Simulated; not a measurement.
VAu4

Method: PBE, scalar-relativistic; collinear spin; PAW, 420 eV, Γ-centred 8×8×8 mesh, 0.05 eV Gaussian smearing; PAW files: the program's generated set soft_2.

```
Au V
1.0
    -3.25784    3.25784    2.02282
     3.25784   -3.25784    2.02282
     3.25784    3.25784   -2.02282
Au V
4 1
Direct
  0.39619 0.20572 0.60191
  0.60381 0.79428 0.39809
  0.79428 0.39619 0.19046
  0.20572 0.60381 0.80954
  0.00000 0.00000 0.00000
```

The chain of runs began from a structure of the Materials Project database, expanded in volume; all values here are this work's own. Such entries can be computed or ordered models and not known phases.

The geometry is fixed. Moments are started on V in several ways. q is the propagation vector of an order in a doubled cell, in units of this cell's reciprocal vectors; doubled cells take an equivalent mesh or are counted from a ferromagnetic run in the same cell, unless said otherwise. Energies count from the first row, the state in which the cell was relaxed.

The starts:
- ferromagnetic
- no spin polarisation
- antiparallel, q = (0, 0, 1/2)
- antiparallel, q = (0, 1/2, 0)
- antiparallel, q = (1/2, 1/2, 1/2)
- small parallel moments

Problem. Which start ends lowest, and how far above it lies the solution without spin polarisation?

Solution. Lowest: antiparallel, q = (1/2, 1/2, 1/2). Without spin polarisation the energy is 84 meV/atom higher.

| start | largest typed moment (μB) | ΔE (meV/atom) | gap on the mesh (eV) | P (GPa) | final spin moments (μB) |
| --- | --- | --- | --- | --- | --- |
| ferromagnetic | 1.00 | 0.0 | metal | 0.0 | V 1.83 |
| no spin polarisation | 0.00 | 69.1 | metal | -1.8 | none |
| antiparallel, q = (0, 0, 1/2) | 1.00 | -9.7 | metal | 0.7 | V 2.11, -2.11 |
| antiparallel, q = (0, 1/2, 0) | 1.00 | -5.4 | metal | 0.9 | V 2.13, -2.13 |
| antiparallel, q = (1/2, 1/2, 1/2) | 1.00 | -15.1 | metal | 0.7 | V 2.19, -2.19 |
| small parallel moments | 0.50 | 0.0 | metal | 0.0 | V 1.83 |

Without spin polarisation the pressure is 2.5 GPa lower than in the lowest state, so the magnetic solution wants the larger cell.

Only orders that fit these small cells were tried, so the real crystal's order may be another.

 Spin–orbit coupling, which matters for such heavy elements, is left out. Site moments are of spin, integrated over atomic spheres.

Cost: 7 of the runs behind this (inputs of 5 to 10 atoms) took 3.8 s to 3 min of wall time each (median 58 s), on 4 threads of Arm Neoverse V2. For example: PBE single point (5 runs, 5 to 10 atoms), 3.8 s to 1.7 min each; PBE cell relaxation (5 atoms), 60 s. Launch command: `dft run input.yaml --threads 4 --pin off --max-ram 7168MiB --backend cpu --events-out ev --progress --plain --runs-dir out`. The times give a sense of scale, and aren't a controlled comparison. The hosts were shared with other jobs. The program was a development build.
